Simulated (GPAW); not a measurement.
Crystal: HfN.

```
Hf N
1.0
    -0.01806    2.36678    2.29672
     2.29740   -0.00179    2.28045
     2.17843    2.23154    0.11718
Hf N
1 1
Direct
  0.00022 0.00009 0.99840
  0.49978 0.49991 0.50160
```

The cell isn't the ideal one: cell sheared at random, sigma 0.06, atoms nudged by 0.01 Å.

| Item | Value |
| --- | --- |
| Program | GPAW 26.7.0 |
| Task | relaxation of cell and atoms |
| Functional | LDA |
| Potentials or basis | the program's PAW data sets (release 1.2.1) made for this functional |
| Cutoff | 800 eV |
| Basis | pw |
| k mesh | 7 × 7 × 8 |
| Occupations | fermi-dirac, width 0.05 eV |
| Spin | no spin polarisation |

At the start: pressure -8.7 GPa; volume 11.50 Å³/atom.

How do energy, volume and symmetry change on relaxing?

Over 7 steps the energy falls by 60.7 meV/atom and the volume is 11.14 Å³/atom (-3.1 %); space group Fm-3m (No. 225, to 0.05 Å).

Step by step:
```csv
step,energy change (eV),largest force (eV/Å),pressure (GPa),volume (Å³)
1,0.0000,0.1023,-8.67,23.00
2,-0.0401,0.0729,-5.19,22.69
3,-0.1020,0.0495,5.66,21.89
4,-0.1106,0.0410,4.21,21.98
5,-0.1209,0.0051,-0.38,22.31
6,-0.1212,0.0029,-0.32,22.30
7,-0.1214,0.0032,0.00,22.28
```

Final structure:
```
Hf N
1.0
     0.00383    2.23797    2.24182
     2.23393    0.00611    2.23930
     2.23205    2.23213    0.00766
Hf N
1 1
Direct
  0.00001 0.99999 0.99997
  0.49999 0.50001 0.50004
```

Caveat: the real-space grid changes only in steps as the cell moves.

Timing: the LDA cell relaxation behind this (2 atoms in its input) took 4.4 min of wall time on one thread of Intel Xeon 6975P-C (Granite Rapids). The host was shared with other jobs, which can slow a run.
